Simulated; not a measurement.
**LuAl3: energy against volume and a worked fit**

The structure is cubic, space group Pm-3m (No. 221). Conventional cell: a = 4.169 Å, b = 4.169 Å, c = 4.169 Å, α = 90.00°, β = 90.00°, γ = 90.00°. Lu (site symmetry m-3m) is surrounded by 12 Al at 2.95 Å. Al (site symmetry 4/mmm) is surrounded by 4 Lu at 2.95 Å and 8 Al at 2.95 Å.

The cell comes from a database or a generator and needn't be the stable form of this composition.

The cell was scaled at fixed shape and fractions and run with an electronic-structure code, all-electron LAPW, scalar-relativistic; PBEsol, k mesh 7 × 7 × 7 on the cell of 4 atoms, fermi-dirac occupations of 0.05 eV, no spin polarisation, no spin-orbit coupling. Energies are those that the program minimises, any entropy of the smearing included. For a metal such a mesh isn't converged to the digits shown.

```tsv
V (Å³/atom)	energy over the lowest row (meV/atom)
17.0224	9.42
17.3846	?
17.7467	0.00
18.1089	1.57
18.4711	6.76
18.8333	15.17
19.1955	26.47
```

Q: Fit the third-order Birch-Murnaghan form, give V0, B0 and B′, and predict the energy left open.

A: With y = (V0/V)^(2/3), E = E0 + (9 V0 B0/16) [(y - 1)³ B′ + (y - 1)² (6 - 4y)]. Least squares through the rows shown give V0 = 17.7797 Å³/atom, E0 = -0.02 meV, B0 = 86.60 GPa (1 eV/Å³ = 160.218 GPa) and B′ = 4.48, with a largest miss of 0.00 meV. At V = 17.3846 the form with these constants gives 2.45 meV; the run gave 2.46 meV an atom.

Cost: the PBEsol equation of state behind this (4 atoms in its input) took 46 s of wall time on 2 threads of Arm Neoverse V2. The host was shared, and the program was a development build.
